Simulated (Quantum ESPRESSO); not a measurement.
# GeAs (I4mm) in Quantum ESPRESSO: reference runs

How does GeAs come out in PBE? The cell is run as given and disturbed.

Program: Quantum ESPRESSO 7.5. These are calculated values, not measurements. Logs are shortened: lines on timing, memory, paths and dates and some standing lists are left out, and cuts for length are marked.

## Step 1: The structure

It takes space group I4mm (No. 107, tetragonal). Conventional cell: a = 3.733 Å, b = 3.733 Å, c = 6.058 Å, α = 90.00°, β = 90.00°, γ = 90.00°. Around As (site symmetry 4mm) lie 5 Ge at 2.53 to 2.69 Å. Around Ge (site symmetry 4mm) lie 5 As at 2.53 to 2.69 Å.

Measurements of this composition are mostly on another form, of space group No. 12.

## Step 2: Single point, PBE

The input, pw.in:

```
&CONTROL
  calculation = 'scf'
  prefix = 'pwscf'
  outdir = './tmp'
  pseudo_dir = './pseudo'
  tprnfor = .true.
  tstress = .true.
  disk_io = 'low'
/
&SYSTEM
  ibrav = 0
  nat = 2
  ntyp = 2
  ecutwfc = 55
  ecutrho = 440
  nbnd = 16
  occupations = 'smearing'
  smearing = 'fd'
  degauss = 0.00367493
/
&ELECTRONS
  conv_thr = 4d-10
  electron_maxstep = 120
  mixing_beta = 0.5
/
ATOMIC_SPECIES
As    74.9216 As.pbe-n-rrkjus_psl.0.2.UPF
Ge    72.6300 ge_pbe_v1.4.uspp.F.UPF
CELL_PARAMETERS angstrom
  -1.8665950000    1.8665950000    3.0290370000
   1.8665950000   -1.8665950000    3.0290370000
   1.8665950000    1.8665950000   -3.0290370000
ATOMIC_POSITIONS crystal
As     0.4159460000    0.4159460000    0.0000000000
Ge     0.9980540000    0.9980540000    0.0000000000
K_POINTS automatic
10 10 10 0 0 0
```

The input, pp_density.in:

```
&INPUTPP
  prefix = 'pwscf'
  outdir = './tmp'
  filplot = 'density.dat'
  plot_num = 0
/
&PLOT
  nfile = 1
  filepp(1) = 'density.dat'
  iflag = 3
  output_format = 6
  fileout = 'density.cube'
/
```

The input, pp_potential.in:

```
&INPUTPP
  prefix = 'pwscf'
  outdir = './tmp'
  filplot = 'potential.dat'
  plot_num = 11
/
&PLOT
  nfile = 1
  filepp(1) = 'potential.dat'
  iflag = 3
  output_format = 6
  fileout = 'potential.cube'
/
```

Potentials or basis: SSSP 1.3 efficiency PBE.

Run with:

```
> OMP_NUM_THREADS=1 pw.x -in pw.in > pw.out
> OMP_NUM_THREADS=1 pp.x -in pp_density.in > pp_density.out
> OMP_NUM_THREADS=1 pp.x -in pp_potential.in > pp_potential.out
```

pw.out:

```text
This program is part of the open-source Quantum ESPRESSO suite
     for quantum simulation of materials; please cite
[... 6 lines left out ...]
     using ibrav=0 with symmetry is DISCOURAGED, use correct ibrav instead

     Subspace diagonalization in iterative solution of the eigenvalue problem:
     a serial algorithm will be used

     G-vector sticks info
     --------------------
     sticks:   dense  smooth     PW     G-vecs:    dense   smooth      PW
     Sum        2007     989    349                44459    15711    3281

     Using Slab Decomposition

     bravais-lattice index     =            0
     lattice parameter (alat)  =       7.5927  a.u.
     unit-cell volume          =     284.8796 (a.u.)^3
     number of atoms/cell      =            2
     number of atomic types    =            2
     number of electrons       =        19.00
     number of Kohn-Sham states=           16
     kinetic-energy cutoff     =      55.0000  Ry
     charge density cutoff     =     440.0000  Ry
     scf convergence threshold =      4.0E-10
     mixing beta               =       0.5000
     number of iterations used =            8  plain     mixing
     Exchange-correlation=  SLA  PW   PBX  PBC
                           (   1   4   3   4   0   0   0)

     celldm(1)=   7.592707  celldm(2)=   0.000000  celldm(3)=   0.000000
     celldm(4)=   0.000000  celldm(5)=   0.000000  celldm(6)=   0.000000

     crystal axes: (cart. coord. in units of alat)
               a(1) = (  -0.464571   0.464571   0.753888 )
               a(2) = (   0.464571  -0.464571   0.753888 )
               a(3) = (   0.464571   0.464571  -0.753888 )

     reciprocal axes: (cart. coord. in units 2 pi/alat)
               b(1) = (  0.000000  1.076261  0.663229 )
               b(2) = (  1.076261  0.000000  0.663229 )
               b(3) = (  1.076261  1.076261  0.000000 )

     PseudoPot. # 1 for As read from file:
     As.pbe-n-rrkjus_psl.0.2.UPF
     Pseudo is Ultrasoft + core correction, Zval =  5.0
     Generated using "atomic" code by A. Dal Corso  v.5.0.99 svn rev. 10869
     Using radial grid of 1209 points,  4 beta functions with:
                l(1) =   0
                l(2) =   0
                l(3) =   1
                l(4) =   1
     Q(r) pseudized with 0 coefficients

     PseudoPot. # 2 for Ge read from file:
     ge_pbe_v1.4.uspp.F.UPF
     Pseudo is Ultrasoft + core correction, Zval = 14.0
     Generated by new atomic code, or converted to UPF format
     Using radial grid of  873 points,  6 beta functions with:
                l(1) =   0
                l(2) =   0
                l(3) =   1
                l(4) =   1
                l(5) =   2
                l(6) =   2
     Q(r) pseudized with  8 coefficients,  rinner =    1.400   1.400   1.400
                                                       1.400   1.400

     atomic species   valence    mass     pseudopotential
     As                5.00    74.92160     As( 1.00)
     Ge               14.00    72.63000     Ge( 1.00)

      8 Sym. Ops. (no inversion) found

   Cartesian axes

     site n.     atom                  positions (alat units)
         1        As     tau(   1) = (   0.0000000   0.0000000   0.6271534  )
         2        Ge     tau(   2) = (   0.0000000   0.0000000   1.5048418  )

     number of k points=   102  Fermi-Dirac smearing, width (Ry)=  0.0037

     Number of k-points >= 100: set verbosity='high' to print them.

     Dense  grid:    44459 G-vectors     FFT dimensions: (  54,  54,  54)

     Smooth grid:    15711 G-vectors     FFT dimensions: (  36,  36,  36)

     Initial potential from superposition of free atoms

     starting charge      18.9989, renormalised to      19.0000
     Starting wfcs are   13 randomized atomic wfcs +    3 random wfcs

     Self-consistent Calculation

     iteration #  1     ecut=    55.00 Ry     beta= 0.50
     Davidson diagonalization with overlap
     ethr =  1.00E-02,  avg # of iterations =  5.0

     Threshold (ethr) on eigenvalues was too large:
     Diagonalizing with lowered threshold

     Davidson diagonalization with overlap
     ethr =  8.04E-05,  avg # of iterations =  3.6

     total energy              =    -231.84070483 Ry
     estimated scf accuracy    <       0.01513428 Ry

     iteration #  2     ecut=    55.00 Ry     beta= 0.50
     Davidson diagonalization with overlap
     ethr =  7.97E-05,  avg # of iterations =  1.2

     total energy              =    -231.84226412 Ry
     estimated scf accuracy    <       0.00263979 Ry

     iteration #  3     ecut=    55.00 Ry     beta= 0.50
     Davidson diagonalization with overlap
     ethr =  1.39E-05,  avg # of iterations =  1.6

     total energy              =    -231.84240269 Ry
     estimated scf accuracy    <       0.00052148 Ry

     iteration #  4     ecut=    55.00 Ry     beta= 0.50
     Davidson diagonalization with overlap
     ethr =  2.74E-06,  avg # of iterations =  2.0

     total energy              =    -231.84241773 Ry
     estimated scf accuracy    <       0.00000303 Ry

     iteration #  5     ecut=    55.00 Ry     beta= 0.50
     Davidson diagonalization with overlap
     ethr =  1.60E-08,  avg # of iterations =  2.2

     total energy              =    -231.84241886 Ry
     estimated scf accuracy    <       0.00000026 Ry

     iteration #  6     ecut=    55.00 Ry     beta= 0.50
     Davidson diagonalization with overlap
     ethr =  1.38E-09,  avg # of iterations =  1.7

     total energy              =    -231.84241890 Ry
     estimated scf accuracy    <       0.00000005 Ry

     iteration #  7     ecut=    55.00 Ry     beta= 0.50
     Davidson diagonalization with overlap
     ethr =  2.57E-10,  avg # of iterations =  2.0

     total energy              =    -231.84241891 Ry
     estimated scf accuracy    <          1.5E-09 Ry

     iteration #  8     ecut=    55.00 Ry     beta= 0.50
     Davidson diagonalization with overlap
     ethr =  7.63E-12,  avg # of iterations =  2.0

     End of self-consistent calculation

     Number of k-points >= 100: set verbosity='high' to print the bands.

     the Fermi energy is     8.3129 ev

!    total energy              =    -231.84241891 Ry
     estimated scf accuracy    <          1.5E-10 Ry
     smearing contrib. (-TS)   =      -0.00052949 Ry
     internal energy E=F+TS    =    -231.84188942 Ry

     The total energy is F=E-TS. E is the sum of the following terms:
     one-electron contribution =    -138.45087254 Ry
     hartree contribution      =      84.86553674 Ry
     xc contribution           =     -67.46188387 Ry
     ewald contribution        =    -110.79466975 Ry

     convergence has been achieved in   8 iterations

     Forces acting on atoms (cartesian axes, Ry/au):

     atom    1 type  1   force =     0.00000000    0.00000000   -0.00066037
     atom    2 type  2   force =     0.00000000    0.00000000    0.00066037

     Total force =     0.000934     Total SCF correction =     0.000006

     Computing stress (Cartesian axis) and pressure

          total   stress  (Ry/bohr**3)                   (kbar)     P=       -1.05
   0.00000076   0.00000000   0.00000000            0.11        0.00        0.00
   0.00000000   0.00000076   0.00000000            0.00        0.11        0.00
   0.00000000   0.00000000  -0.00002294            0.00        0.00       -3.37

=------------------------------------------------------------------------------=
   JOB DONE.
=------------------------------------------------------------------------------=
```

Run time: 80 s. Hardware: 1 thread of Intel Xeon Platinum 8375C at 2.90GHz (Ice Lake), shared host; peak memory 0.27 GiB.

What came out:

- Free energy: -3154.3768 eV
- Pressure: -0.1 GPa
- Largest force: 0.017 eV/Å
- Band gap on the k mesh: none (metal or under the smearing width)

Forces on the atoms (eV/Å):
```
As   0.000  0.000 -0.017
Ge   0.000  0.000  0.017
```

Stress tensor (GPa, compression positive):
```
 0.01  0.00  0.00
 0.00  0.01  0.00
 0.00  0.00 -0.34
```

## Step 3: Single point, PBE (atoms moved at random, drawn with an rms of 0.05 Å)

pw.in, as its differences from that of step 2:

```diff
@@ -7,3 +7,3 @@
   tstress = .true.
-  disk_io = 'low'
+  disk_io = 'nowf'
 /
@@ -33,4 +33,4 @@
 ATOMIC_POSITIONS crystal
-As     0.4159460000    0.4159460000    0.0000000000
-Ge     0.9980540000    0.9980540000    0.0000000000
+As     0.4354880000    0.4077550000    0.0048390000
+Ge     1.0157820000    1.0021090000    0.0209470000
 K_POINTS automatic
```

Potentials or basis: SSSP 1.3 efficiency PBE.

Run with:

```
> OMP_NUM_THREADS=1 pw.x -in pw.in > pw.out
```

Run time: 3.1 min. Hardware: 1 thread of Intel Xeon Platinum 8375C at 2.90GHz (Ice Lake), shared host; peak memory 0.46 GiB.

Results (log left out):

| Property | Result |
| --- | --- |
| Free energy | -3154.3709 eV |
| Pressure | -0.2 GPa |
| Largest force | 0.208 eV/Å |
| Band gap on the k mesh | none (metal or under the smearing width) |

Forces on the atoms (eV/Å):
```
As   0.164  0.011 -0.127
Ge  -0.164 -0.011  0.127
```

Stress tensor (GPa, compression positive):
```
 0.31  0.04  0.47
 0.04  0.26  0.03
 0.47  0.03 -1.07
```

Levels at points of the mesh, in eV from the Fermi level:
```tsv
k point	band 8	band 9	band 10	band 11	band 12	band 13
(0.00, 0.00, 0.00)	-1.14	-1.14	-0.58	3.13	4.64	4.65
(0.00, 0.00, -0.50)	-5.88	-4.00	-2.60	2.00	6.04	9.54
(0.00, -0.50, 0.00)	-2.00	-0.08	0.31	1.47	2.40	2.80
(-0.50, -0.50, -0.50)	-3.50	-2.86	-2.84	3.34	8.10	8.12
(-0.50, 0.50, 0.00)	-5.89	-4.00	-2.60	2.00	6.04	9.54
(-0.50, 0.00, 0.50)	-1.99	-0.29	0.60	1.78	2.51	2.62
(0.00, 0.50, -0.50)	-2.00	-0.18	0.47	1.60	2.48	2.72
(0.50, 0.00, 0.00)	-2.00	-0.16	0.45	1.58	2.47	2.73
```
